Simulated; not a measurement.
How far is PAW off for RbCl?

```
CELL_PARAMETERS angstrom
3.74200 0.00000 0.00000
0.00000 3.74200 0.00000
0.00000 0.00000 3.74200
ATOMIC_POSITIONS crystal
Rb 0.00000 0.00000 0.00000
Cl 0.50000 0.50000 0.50000
```

Atoms are numbered in the order listed.

The conventional cell has a = 3.742 Å, b = 3.742 Å, c = 3.742 Å, α = 90.00°, β = 90.00°, γ = 90.00°. Around Rb (atom 1) lie 8 Cl at 3.24 Å. Cl (atom 2) is surrounded by 8 Rb at 3.24 Å.

The geometry is COD entry 1011313, unchecked; take it as a test cell.

All numbers are computed: DFT, PBEsol, PAW with the program's default frozen-core files, scalar-relativistic; DFT, PBEsol, all-electron LAPW, scalar-relativistic.

For PAW: a Γ-centred 7×7×7 k mesh, Fermi–Dirac smearing of 0.02 eV, cutoff 420 eV, no spin polarisation; the PAW files were made with PBE, and the program remakes their frozen cores for this functional. LAPW targets a basis error of 0.25 meV/atom. The runs share mesh, smearing and spin set-up. Plane-wave (PAW) pressures include the program's estimate of the Pulay term.

Stress and pressure are positive in compression.

Levels count from the top of the valence band.

PAW results:

| quantity | PAW |
| --- | --- |
| pressure (GPa) | 3.07 |
| band gap (eV) | 5.522 |
| highest filled level at M (eV) | 0.000 |
| lowest empty level at M (eV) | 6.162 |
| highest filled level at R (eV) | -1.637 |
| lowest empty level at R (eV) | 10.205 |

(1) What does full-potential LAPW give for the same quantities?

Answers

(1) 
```csv
quantity,LAPW
pressure (GPa),3.07
band gap (eV),5.522
highest filled level at M (eV),0.000
lowest empty level at M (eV),6.162
highest filled level at R (eV),-1.637
lowest empty level at R (eV),10.206
```

Cost: of two timed runs behind this (inputs of 2 atoms), the shorter needed 1.6 s of wall time and the longer 3.7 s, on one thread of Intel Xeon 6975P-C (Granite Rapids). Launch command: `dft run input.yaml --threads 1 --pin off --max-ram 2048MiB --backend cpu --events-out ev --progress --plain --runs-dir out`. The hosts were shared, and the program was a development build.
